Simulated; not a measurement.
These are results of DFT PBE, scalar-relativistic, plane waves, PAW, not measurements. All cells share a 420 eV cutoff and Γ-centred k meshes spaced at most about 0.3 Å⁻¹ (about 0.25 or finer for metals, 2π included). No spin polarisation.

Each guess is relaxed in cell and atoms at zero pressure, on a coarse mesh first where it starts far from rest and then on a converged one. The steps can't lower the symmetry of the start, but it can rise. Energies are static (0 K, no zero-point motion).

Two unrelaxed guesses for Mo₂C:

Guess 1.

```cif
data_structure
_symmetry_space_group_name_H-M 'P6/mmm'
_symmetry_Int_Tables_number 191
_cell_length_a 3.4783
_cell_length_b 3.4783
_cell_length_c 4.0622
_cell_angle_alpha 90.000
_cell_angle_beta 90.000
_cell_angle_gamma 120.000
_cell_volume 42.56
loop_
_atom_site_label
_atom_site_type_symbol
_atom_site_symmetry_multiplicity
_atom_site_Wyckoff_symbol
_atom_site_fract_x
_atom_site_fract_y
_atom_site_fract_z
_atom_site_occupancy
Mo1 Mo 2 d 0.33333 0.66667 0.50000 1
C1 C 1 a 0.00000 0.00000 0.00000 1
```

Guess 2.

```cif
data_structure
_symmetry_space_group_name_H-M 'Fm-3m'
_symmetry_Int_Tables_number 225
_cell_length_a 5.4877
_cell_length_b 5.4877
_cell_length_c 5.4877
_cell_angle_alpha 90.000
_cell_angle_beta 90.000
_cell_angle_gamma 90.000
_cell_volume 165.26
loop_
_atom_site_label
_atom_site_type_symbol
_atom_site_symmetry_multiplicity
_atom_site_Wyckoff_symbol
_atom_site_fract_x
_atom_site_fract_y
_atom_site_fract_z
_atom_site_occupancy
Mo1 Mo 8 c 0.25000 0.75000 0.75000 1
C1 C 4 a 0.00000 0.00000 0.00000 1
```

Question: Where do they end, and which end is lower?

Answer: Guess 2 ends lower, by 1.33 eV/atom. Guess 1: P6/mmm at 14.2 Å³/atom → P6/mmm at 13.7 Å³/atom; Guess 2: Fm-3m at 13.8 Å³/atom → Fm-3m (anti-fluorite type) at 12.7 Å³/atom. Counting C atoms around Mo (those within 1.25 times the shortest such distance or 1.15 times the sum of covalent radii; the shortest distance is added where it is long for a bond), the end of guess 1 has Mo 6 from 2.8 Å and the end of guess 2 has Mo 4. End of guess 1. Conventional cell: a = 4.186 Å, c = 2.703 Å. Around Mo lie 3 Mo at 2.42 Å, 2 Mo at 2.70 Å and 6 C at 2.77 Å; around C lie 2 C at 2.70 Å and 12 Mo at 2.77 Å. End of guess 2. Conventional cell: a = 5.338 Å. Around Mo lie 4 C at 2.31 Å and 6 Mo at 2.67 Å; around C lie 8 Mo at 2.31 Å.

Cells without such a test can be saddle points. Shaken at random and relaxed again, the end of guess 2 falls into a cell with the anti-cadmium chloride type, space group R-3m (No. 166), 0.73 eV/atom lower, so it is a saddle point or a shallow minimum. Neither end is the lowest form computed: that has space group Pbcn (No. 60), is reached from a Materials Project cell and lies 0.80 eV/atom below the better end. Even the lowest of the cells shown lies +0.66 eV/atom against the elements. Some candidate types were left out of the draw beforehand, so a known form may be missing.
